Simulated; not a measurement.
Crystal: CdSnAs2.

```xyz
8
Lattice="-3.0730 3.0730 6.0212 3.0730 -3.0730 6.0212 3.0730 3.0730 -6.0212" Properties=species:S:1:pos:R:3 pbc="T T T"
Sn    0.0000    0.0000    6.0212
Sn    3.0730    0.0000    3.0106
Cd    0.0000    3.0730    3.0106
Cd    0.0000    0.0000    0.0000
As   -1.5080    1.5365    7.5265
As    1.5365    1.5650   -1.5053
As    4.5810    1.5365    1.5053
As    1.5365    1.5080    4.5159
```

The cell is a database's computed one.

```yaml
Program: an electronic-structure code
Task: relaxation of cell and atoms
Functional: PBEsol
Potentials_or_basis: built-in PAW
Cutoff: "420 eV (not typed: the program's choice for these potentials)"
k_mesh: 6 × 6 × 6
Occupations: fermi-dirac, width 0.05 eV
Spin: no spin polarisation
```

At the start: volume 28.43 Å³/atom.

Question: Where does the relaxation end?

Answer: It ends after 5 steps and the volume is 27.95 Å³/atom (-1.7 %); space group I-42d (No. 122, to 0.05 Å).

Step by step:
```tsv
step	energy change (eV)	largest force (eV/Å)	volume (Å³)
1	0.0000	0.1529	227.45
2	-0.0133	0.0986	221.72
3	-0.0179	0.0109	223.52
4	-0.0179	0.0028	223.60
5	-0.0172	0.0027	223.60
```

Final structure:
```xyz
8
Lattice="-3.0517 3.0517 6.0027 3.0517 -3.0517 6.0027 3.0517 3.0517 -6.0027" Properties=species:S:1:pos:R:3 pbc="T T T"
Sn    0.0000    0.0000    6.0027
Sn    3.0517    0.0000    3.0013
Cd    0.0000    3.0517    3.0013
Cd    0.0000    0.0000    0.0000
As   -1.5194    1.5258    7.5033
As    1.5258    1.5323   -1.5007
As    4.5710    1.5258    1.5007
As    1.5258    1.5194    4.5020
```

Caveat: the plane-wave basis is chosen anew once the cell has moved, so the energies of steps on either side of that aren't comparable; the PAW data sets come from PBE, with cores solved anew for the run's functional, which leaves a small shift of forces and pressure.

The PBEsol cell relaxation behind this (8 atoms in its input) took 59 s on 4 threads of Arm Neoverse V2, with a peak memory of 0.94 GiB. Command: `dft run input.yaml --threads 4 --pin off --max-ram 11264MiB --backend cpu --events-out ev --progress --plain --runs-dir out`. The host was shared, and the program was a development build.
